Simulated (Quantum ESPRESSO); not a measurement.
# CSO (Cm) in Quantum ESPRESSO: a series of runs

The runs below take CSO through single point, with PBE, HSE06.

Program: Quantum ESPRESSO 7.5. These are calculated values, not measurements. Logs are shortened: lines on timing, memory, paths and dates and some standing lists are left out, and cuts for length are marked.

### Step 1. The structure

It takes space group Cm (No. 8, monoclinic). The conventional cell has a = 5.201 Å, b = 7.256 Å, c = 4.245 Å, α = 90.00°, β = 102.67°, γ = 90.00°. S (site symmetry m) is surrounded by 1 C at 1.56 Å. O (site symmetry m) has 1 C at 1.18 Å as nearest neighbours. C (site symmetry m) has 1 O at 1.18 Å as nearest neighbours.

The cell comes from a database or a generator and needn't be the stable form of this composition.

### Step 2. Single point, PBE

File pw.in:

```
&CONTROL
  calculation = 'scf'
  prefix = 'pwscf'
  outdir = './tmp'
  pseudo_dir = './pseudo'
  tprnfor = .true.
  tstress = .true.
  disk_io = 'nowf'
/
&SYSTEM
  ibrav = 0
  nat = 3
  ntyp = 3
  ecutwfc = 88
  nbnd = 14
  occupations = 'smearing'
  smearing = 'fd'
  degauss = 0.00367493
/
&ELECTRONS
  conv_thr = 6d-10
  electron_maxstep = 120
  mixing_beta = 0.5
/
ATOMIC_SPECIES
S     32.0600 S_ONCV_PBE-1.2.upf
O     15.9990 O_ONCV_PBE-1.2.upf
C     12.0110 C_ONCV_PBE-1.2.upf
CELL_PARAMETERS angstrom
   2.6007160000   -3.6278610000    0.0000000000
   2.6007160000    3.6278610000    0.0000000000
  -0.9309900000    0.0000000000    4.1416230000
ATOMIC_POSITIONS crystal
S      0.3116820000    0.3116820000    0.9985050000
O      0.7837420000    0.7837420000    0.4364290000
C      0.5803870000    0.5803870000    0.2483450000
K_POINTS automatic
4 4 4 0 0 0
```

Potentials or basis: SG15 PBE 1.2.

Launch:

```console
$ OMP_NUM_THREADS=1 mpirun -n 4 pw.x -nk 2 -in pw.in > pw.out
```

pw.out:

```text
This program is part of the open-source Quantum ESPRESSO suite
     for quantum simulation of materials; please cite
[... 6 lines left out ...]
     using ibrav=0 with symmetry is DISCOURAGED, use correct ibrav instead

     K-points division:     npool     =       2
     Subspace diagonalization in iterative solution of the eigenvalue problem:
     a serial algorithm will be used

     --------------------
     sticks:   dense  smooth     PW     G-vecs:    dense   smooth      PW
     Min         944     944    278                29401    29401    4744
     Max         945     945    279                29404    29404    4747
     Sum        1889    1889    557                58805    58805    9491

     Using Slab Decomposition

     bravais-lattice index     =            0
     lattice parameter (alat)  =       8.4353  a.u.
     unit-cell volume          =     527.4007 (a.u.)^3
     number of atoms/cell      =            3
     number of atomic types    =            3
     number of electrons       =        16.00
     number of Kohn-Sham states=           14
     kinetic-energy cutoff     =      88.0000  Ry
     charge density cutoff     =     352.0000  Ry
     scf convergence threshold =      6.0E-10
     mixing beta               =       0.5000
     number of iterations used =            8  plain     mixing
     Exchange-correlation= PBE
                           (   1   4   3   4   0   0   0)

     celldm(1)=   8.435272  celldm(2)=   0.000000  celldm(3)=   0.000000
     celldm(4)=   0.000000  celldm(5)=   0.000000  celldm(6)=   0.000000

     crystal axes: (cart. coord. in units of alat)
               a(1) = (   0.582630  -0.812738   0.000000 )
               a(2) = (   0.582630   0.812738   0.000000 )
               a(3) = (  -0.208567   0.000000   0.927834 )

     reciprocal axes: (cart. coord. in units 2 pi/alat)
               b(1) = (  0.858178 -0.615205  0.192909 )
               b(2) = (  0.858178  0.615205  0.192909 )
               b(3) = ( -0.000000  0.000000  1.077779 )

     PseudoPot. # 1 for S  read from file:
     S_ONCV_PBE-1.2.upf
     Pseudo is Norm-conserving, Zval =  6.0
     Generated using ONCVPSP code by D. R. Hamann
     Using radial grid of  602 points,  4 beta functions with:
                l(1) =   0
                l(2) =   0
                l(3) =   1
                l(4) =   1

     PseudoPot. # 2 for O  read from file:
     O_ONCV_PBE-1.2.upf
     Pseudo is Norm-conserving, Zval =  6.0
     Generated using ONCVPSP code by D. R. Hamann
     Using radial grid of  602 points,  4 beta functions with:
                l(1) =   0
                l(2) =   0
                l(3) =   1
                l(4) =   1

     PseudoPot. # 3 for C  read from file:
     C_ONCV_PBE-1.2.upf
     Pseudo is Norm-conserving, Zval =  4.0
     Generated using ONCVPSP code by D. R. Hamann
     Using radial grid of  602 points,  4 beta functions with:
                l(1) =   0
                l(2) =   0
                l(3) =   1
                l(4) =   1

     atomic species   valence    mass     pseudopotential
     S                 6.00    32.06000     S ( 1.00)
     O                 6.00    15.99900     O ( 1.00)
     C                 4.00    12.01100     C ( 1.00)

      2 Sym. Ops. (no inversion) found

   Cartesian axes

     site n.     atom                  positions (alat units)
         1        S      tau(   1) = (   0.1549356  -0.0000000   0.9264470  )
         2        O      tau(   2) = (   0.8222384  -0.0000000   0.4049337  )
         3        C      tau(   3) = (   0.6245050  -0.0000000   0.2304230  )

     number of k points=    24  Fermi-Dirac smearing, width (Ry)=  0.0037
                       cart. coord. in units 2pi/alat
        k(    1) = (   0.0000000   0.0000000   0.0000000), wk =   0.0312500
        k(    2) = (   0.0000000   0.0000000   0.2694447), wk =   0.0625000
        k(    3) = (   0.0000000   0.0000000  -0.5388895), wk =   0.0312500
        k(    4) = (   0.2145445   0.1538012   0.0482272), wk =   0.1250000
        k(    5) = (   0.2145445   0.1538012   0.3176719), wk =   0.1250000
        k(    6) = (   0.2145445   0.1538012  -0.4906623), wk =   0.1250000
[... 16 lines left out ...]
        k(   23) = (  -0.8581779   0.0000000   0.0765360), wk =   0.0625000
        k(   24) = (  -0.8581779   0.0000000  -0.7317981), wk =   0.0312500

     Dense  grid:    58805 G-vectors     FFT dimensions: (  54,  54,  48)

     Initial potential from superposition of free atoms

     starting charge      15.9817, renormalised to      16.0000
     Starting wfcs are random

     Self-consistent Calculation

     iteration #  1     ecut=    88.00 Ry     beta= 0.50
     Davidson diagonalization with overlap
     ethr =  1.00E-02,  avg # of iterations = 10.0

     total energy              =     -63.68253087 Ry
     estimated scf accuracy    <       0.28294385 Ry
[... 57 lines left out ...]
     iteration # 10     ecut=    88.00 Ry     beta= 0.50
     Davidson diagonalization with overlap
     ethr =  1.56E-11,  avg # of iterations =  2.0

     End of self-consistent calculation

          k = 0.0000 0.0000 0.0000 (  7373 PWs)   bands (ev):

   -22.9829 -15.2442  -8.3679  -6.0474  -5.9797  -5.8997  -2.0719  -1.9621
     3.0727   3.0820   3.7270   6.5853   9.3951  10.0253
[... 33 lines left out ...]
   -22.9761 -15.2531  -7.8745  -6.6343  -6.1510  -6.0220  -2.2943  -1.8974
     3.2175   3.5637   6.0925   6.6716   7.4344   8.3081

          k =-0.4291-0.3076 0.1730 (  7349 PWs)   bands (ev):

   -22.9727 -15.2220  -8.1347  -6.3971  -6.1739  -6.1072  -2.1771  -1.9254
     3.2301   3.3980   5.7198   6.6925   7.8468   8.7381

          k =-0.4291-0.3076-0.6353 (  7348 PWs)   bands (ev):
[... 26 lines left out ...]
   -22.9752 -15.2271  -8.1544  -6.3551  -6.2034  -6.0007  -2.1949  -1.9879
     3.1397   3.4311   5.6369   6.8757   8.0506   8.4618

          k =-0.2145-0.4614 0.2212 (  7353 PWs)   bands (ev):

   -22.9718 -15.1959  -8.3491  -6.3244  -6.1944  -5.9499  -2.0975  -2.0522
     3.1981   3.2129   5.3268   7.0257   8.0276   9.3521

          k =-0.2145-0.4614-0.5871 (  7360 PWs)   bands (ev):
[... 6 lines left out ...]
   -22.9710 -15.2197  -7.9222  -6.5303  -6.2481  -6.1776  -2.3011  -2.1258
     3.5304   3.6807   6.2372   6.8675   7.8139   8.5596

          k = 0.0000-0.3076 0.0000 (  7336 PWs)   bands (ev):

   -22.9786 -15.2227  -8.3663  -6.2395  -5.9992  -5.9050  -2.0851  -2.0513
     3.0737   3.1210   4.7593   6.5450   8.5352   9.9268

          k = 0.0000-0.3076 0.2694 (  7360 PWs)   bands (ev):

   -22.9741 -15.2164  -8.1895  -6.2781  -6.1740  -6.0579  -2.2505  -2.0895
     3.2768   3.4857   5.4121   6.5496   8.5488   8.7509

          k = 0.0000-0.3076-0.5389 (  7356 PWs)   bands (ev):

   -22.9696 -15.2100  -7.9506  -6.5976  -6.1719  -6.1583  -2.3946  -2.1337
     3.5027   3.8303   6.1404   6.7908   7.5971   8.8829

          k =-0.8582 0.0000-0.1929 (  7312 PWs)   bands (ev):

   -22.9743 -15.2007  -8.3592  -6.4209  -6.0237  -5.9290  -2.1057  -2.0743
     3.0461   3.3190   5.1737   7.2817   8.0223   9.9077

          k =-0.8582 0.0000 0.0765 (  7341 PWs)   bands (ev):

   -22.9701 -15.1936  -8.1910  -6.3567  -6.2183  -6.1109  -2.2541  -2.2252
     3.4554   3.5023   5.5967   7.5765   7.6210   9.8858

          k =-0.8582 0.0000-0.7318 (  7358 PWs)   bands (ev):

   -22.9659 -15.1865  -7.9708  -6.5249  -6.2891  -6.2244  -2.4159  -2.3463
     3.7014   3.8595   5.8927   7.2066   8.2728   9.7212

     the Fermi energy is    -0.1023 ev

!    total energy              =     -63.77239691 Ry
     estimated scf accuracy    <          4.6E-11 Ry
     smearing contrib. (-TS)   =      -0.00000000 Ry
     internal energy E=F+TS    =     -63.77239691 Ry

     The total energy is F=E-TS. E is the sum of the following terms:
     one-electron contribution =     -44.56136256 Ry
     hartree contribution      =      26.76770640 Ry
     xc contribution           =     -14.75046944 Ry
     ewald contribution        =     -31.22827131 Ry

     convergence has been achieved in  10 iterations

     Forces acting on atoms (cartesian axes, Ry/au):

     atom    1 type  1   force =    -0.00826003    0.00000000   -0.00684084
     atom    2 type  2   force =    -0.02514362    0.00000000   -0.02258569
     atom    3 type  3   force =     0.03340365    0.00000000    0.02942653

     Total force =     0.056913     Total SCF correction =     0.000008

     Computing stress (Cartesian axis) and pressure

          total   stress  (Ry/bohr**3)                   (kbar)     P=       -0.93
  -0.00001118   0.00000000  -0.00004105           -1.64        0.00       -6.04
   0.00000000   0.00000393  -0.00000000            0.00        0.58       -0.00
  -0.00004105  -0.00000000  -0.00001172           -6.04       -0.00       -1.72

=------------------------------------------------------------------------------=
   JOB DONE.
=------------------------------------------------------------------------------=
```

Run time: 12 s. Hardware: 4 MPI ranks of Arm Neoverse V2, shared host; peak memory 0.32 GiB.

What came out:

- Free energy: -867.6677 eV
- Pressure: -0.1 GPa
- Largest force: 1.145 eV/Å
- Band gap on the k mesh: 4.94 eV, indirect (least direct gap 5.03 eV)

Forces on the atoms (eV/Å):
```
S   -0.212  0.000 -0.176
O   -0.646  0.000 -0.581
C    0.859  0.000  0.757
```

Levels at points of the mesh, in eV from the valence-band top:
```csv
k point,band 4,band 5,band 6,band 7,band 8,band 9,band 10,band 11,band 12,band 13
"(0.00, 0.00, 0.00)",-4.15,-4.08,-4.00,-0.17,-0.06,4.97,4.98,5.62,8.48,11.29
"(0.00, 0.00, -0.50)",-4.77,-4.21,-4.13,-0.50,-0.02,5.20,5.64,7.94,8.52,9.30
"(0.00, -0.50, 0.00)",-4.74,-4.25,-4.12,-0.40,0.00,5.11,5.46,7.99,8.57,9.33
"(0.00, -0.50, -0.50)",-4.56,-4.23,-4.11,-0.16,-0.06,5.00,5.26,7.15,8.66,10.73
"(-0.50, -0.50, 0.00)",-4.52,-4.13,-4.03,-0.21,-0.18,4.94,5.22,7.07,9.18,9.92
"(-0.50, -0.50, -0.50)",-4.63,-4.39,-4.33,-0.52,-0.45,5.60,5.76,7.79,9.10,10.17
```

Caveat: forces of over 1 eV/Å show positions far from the minimum, so gaps and moduli don't describe the material at rest. A k mesh can miss the band edges.

(Part 1 of 2 ends here.)
